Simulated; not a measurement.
# ZrMo2O8: a single-point run

Aim: the field gradients at the nuclei of ZrMo2O8, from a sound single-point run.

Method: DFT, PBE, plane-wave PAW, default files, scalar-relativistic.

## Step 1: The structure to begin with

The structure is monoclinic, space group C2/c (No. 15). The conventional cell has a = 11.433 Å, b = 7.935 Å, c = 7.460 Å, α = 90.00°, β = 122.32°, γ = 90.00°. Around Zr (site symmetry 2) lie 8 O at 2.12 to 2.31 Å. Mo (site symmetry 1) is surrounded by 5 O at 1.68 to 2.04 Å. Around O (site symmetry 1) lie 1 Mo at 1.68 Å. Around O (site symmetry 1) lie 2 Mo at 1.99 to 2.04 Å and 1 Zr at 2.12 Å. O (site symmetry 1) has 1 Mo at 1.76 Å and 1 Zr at 2.14 Å as nearest neighbours. O (site symmetry 1) is surrounded by 1 Mo at 1.86 Å and 2 Zr at 2.22 to 2.31 Å.

Coordinates:

```xyz
22
Lattice="5.7165 -3.9675 0.0000 5.7165 3.9675 0.0000 -3.9885 0.0000 6.3043" Properties=species:S:1:pos:R:3 pbc="T T T"
Zr    4.7194    3.8263    1.5761
Zr    2.7251   -3.8263    4.7282
Mo    7.1456   -1.7513    1.6246
Mo    2.2931   -1.7513    1.5275
Mo    0.2989    1.7513    4.6797
Mo    5.1514    1.7513    4.7767
O     6.5259   -0.2976    1.0572
O     2.9128   -0.2976    2.0949
O     0.9186    0.2976    5.2470
O     4.5317    0.2976    4.2094
O     5.7207   -2.6701    2.7600
O     3.7180   -2.6701    0.3921
O     1.7238    2.6701    3.5443
O     3.7265    2.6701    5.9121
O     3.1575    2.3829    1.3359
O     6.2812    2.3829    1.8163
O     4.2870   -2.3829    4.9684
O     1.1633   -2.3829    4.4880
O     6.4616   -3.0566    0.4867
O     2.9772   -3.0566    2.6654
O     0.9830    3.0566    5.8176
O     4.4673    3.0566    3.6388
```

## Step 2: The run

input.yaml reads:

```yaml
crystal:
  lattice:
    - [5.7165, -3.9675, 0.0]
    - [5.7165, 3.9675, 0.0]
    - [-3.9884693718, 0.0, 6.3042614215]
  atoms:
    - { symbol: Zr, position: [0.0178, 0.9822, 0.25] }
    - { symbol: Zr, position: [0.9822, 0.0178, 0.75] }
    - { symbol: Mo, position: [0.9356, 0.4942, 0.2577] }
    - { symbol: Mo, position: [0.5058, 0.0644, 0.2423] }
    - { symbol: Mo, position: [0.0644, 0.5058, 0.7423] }
    - { symbol: Mo, position: [0.4942, 0.9356, 0.7577] }
    - { symbol: O, position: [0.6668, 0.5918, 0.1677] }
    - { symbol: O, position: [0.4082, 0.3332, 0.3323] }
    - { symbol: O, position: [0.3332, 0.4082, 0.8323] }
    - { symbol: O, position: [0.5918, 0.6668, 0.6677] }
    - { symbol: O, position: [0.9896, 0.3166, 0.4378] }
    - { symbol: O, position: [0.6834, 0.0104, 0.0622] }
    - { symbol: O, position: [0.0104, 0.6834, 0.5622] }
    - { symbol: O, position: [0.3166, 0.9896, 0.9378] }
    - { symbol: O, position: [0.0498, 0.6504, 0.2119] }
    - { symbol: O, position: [0.3496, 0.9502, 0.2881] }
    - { symbol: O, position: [0.9502, 0.3496, 0.7881] }
    - { symbol: O, position: [0.6504, 0.0498, 0.7119] }
    - { symbol: O, position: [0.9773, 0.2069, 0.0772] }
    - { symbol: O, position: [0.7931, 0.0227, 0.4228] }
    - { symbol: O, position: [0.0227, 0.7931, 0.9228] }
    - { symbol: O, position: [0.2069, 0.9773, 0.5772] }
kpoints:
  mp_grid: { grid: [4, 4, 4] }
scf:
  occupations: { method: fixed }
  max_iter: 80
hamiltonian:
  xc: pbe
  pseudopotentials: { kind: paw }
output:
  forces: true
  stress: true
  populations: true
  efg:
    quadrupole_moments_barn: { Zr: -0.176, Mo: -0.022, O: -0.02558 }
    contact_densities: true
```

Command:

```bash
> dft run input.yaml --threads 1 --pin off --max-ram 3072MiB --backend cpu --events-out ev --progress --plain --runs-dir out
```

Q: Will this input give a usable result? If not, why, and what should change?

The run converged and reported no error, with warnings (gradients without spin orbit). Convergence says nothing about whether the input makes sense.

Fixed occupations are right only where a gap separates filled from empty bands at every k-point. This system has one (2.99 eV on the mesh), so they are sound here.

The occupations need no remedy; a run with other occupations serves as a check.

Cost: two timed runs behind this (inputs of 22 atoms) took 2.3 min of wall time each, on one thread of Arm Neoverse N1. The hosts were shared, and the program was a development build.
